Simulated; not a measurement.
**MoSe2: equation of state with PBE**

Slab: MoSe2, a slab with vacuum.

```
Mo Se
1.0
     3.32106    0.00000    0.00000
    -1.66053    2.87612    0.00000
     0.00000    0.00000   22.89381
Mo Se
2 4
Direct
  0.33333 0.66667 0.85196
  0.66667 0.33333 0.14804
  0.66667 0.33333 0.77976
  0.33333 0.66667 0.07576
  0.66667 0.33333 0.92424
  0.33333 0.66667 0.22024
```

```
Program             : unnamed code
Task                : equation of state
Functional          : PBE
Potentials or basis : built-in PAW
Cutoff              : 420 eV
Density cutoff      : 1680 eV
k mesh              : 9 × 9 × 2
Occupations         : fermi-dirac, width 0.05 eV
Spin                : no spin polarisation
```

- Equilibrium volume: 36.84 Å³/atom
- Bulk modulus at fixed shape and positions: 67 GPa
- Pressure derivative of the bulk modulus: 4.5

Energy against volume, from the lowest point:
| volume (Å³/atom) | energy (meV/atom) |
| --- | --- |
| 34.259 | 42.35 |
| 34.988 | 20.63 |
| 35.717 | 6.86 |
| 36.446 | 0.23 |
| 37.175 | 0.00 |
| 37.904 | 5.51 |
| 38.633 | 16.16 |

All runs of the series together: 44 s on 2 threads of AMD EPYC 7B13 (Zen 3) (shared host).

Caveat: the cell was scaled at fixed shape and fractional positions, which overstates the stiffness of a crystal with free parameters, most of all of layers and chains.
